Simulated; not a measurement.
Input and command of a calculation (plane waves; scalar-relativistic PAW potentials unless the input names others):

```yaml
crystal:
  lattice:
    - [4.5089189335, 0.0, 0.0]
    - [0.0, 4.5089189335, 0.0]
    - [0.0, 0.0, 3.2054816831]
  atoms:
    - { symbol: os, position: [0.0, 0.0, 0.0] }
    - { symbol: Os, position: [0.5, 0.5, 0.5] }
    - { symbol: O, position: [0.3081834782, 0.3081834782, 0.0] }
    - { symbol: O, position: [0.1918165218, 0.8081834782, 0.5] }
    - { symbol: O, position: [0.6918165218, 0.6918165218, 0.0] }
    - { symbol: O, position: [0.8081834782, 0.1918165218, 0.5] }
basis:
  ecutwfc: 420
kpoints:
  mp_grid: { grid: [8, 8, 12] }
hamiltonian:
  xc: pbe
scf:
  occupations: { method: gaussian, width: 0.1 }
  max_iter: 75
output:
  forces: true
  eigenvalues: true
  stress: true
```

```bash
dft run input.yaml --threads 4 --pin off --max-ram 9216MiB --backend cpu --events-out ev --progress --plain --runs-dir out
```

What will the program do with this input?

The program refuses it, because of an unknown element (crystal.atoms[0].symbol: "Os" → "os"). With the sound run's settings it is accepted.

Abridged log:
```
Error: YAML parse error: error: line 7 column 17: `os` is not an element symbol (H … Og, case-exact)
 --> <input>:7:17
  |
5 |     - [0.0, 0.0, 3.2054816831]
6 |   atoms:
7 |     - { symbol: os, position: [0.0, 0.0, 0.0] }
  |                 ^ `os` is not an element symbol (H … Og, case-exact)
8 |     - { symbol: Os, position: [0.5, 0.5, 0.5] }
9 |     - { symbol: O, position: [0.3081834782, 0.3081834782, 0.0] }
  |
```